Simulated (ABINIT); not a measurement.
# LaSb: equation of state with PBE

LaSb:

```
CELL_PARAMETERS angstrom
4.17050 0.00000 0.00000
0.00000 4.17050 0.00000
0.00000 0.00000 3.50371
ATOMIC_POSITIONS crystal
La 0.00000 0.00000 0.00000
Sb 0.50000 0.50000 0.50000
```

The cell comes from a database or a generator and needn't be the stable form of this composition.

| Quantity | Value |
| --- | --- |
| Program | ABINIT 10.8.3 (patched build) |
| Task | equation of state |
| Functional | PBE |
| Potentials or basis | JTH PAW PBE v2.0 |
| Cutoff | 544 eV |
| k mesh | 7 × 7 × 8 |
| Occupations | fermi-dirac, width 0.05 eV |
| Spin | no spin polarisation |
| Fine-grid cutoff | 1088.46 eV |

* Equilibrium volume: 30.49 Å³/atom
* Bulk modulus at fixed shape and positions: 56 GPa
* Pressure derivative of the bulk modulus: 3.8 (rough: it moves with the points fitted)

Energy against volume, from the lowest point:
```
volume (Å³/atom)  energy (meV/atom)
          28.642              21.87
          29.251               9.56
          29.861               2.40
          30.470               0.00
          31.079               1.93
          31.689               7.77
          32.298              17.11
```

It took 5.1 min on 1 thread of Arm Neoverse V2, with other jobs on the host, peak memory 0.22 GiB.

Caveat: pressures at fixed basis lie under the slope of the energies; the cell was scaled at fixed shape and fractional positions, which overstates the stiffness of a crystal with free parameters, most of all of layers and chains. The run has no spin-orbit coupling, so splittings on La, Sb are missing.
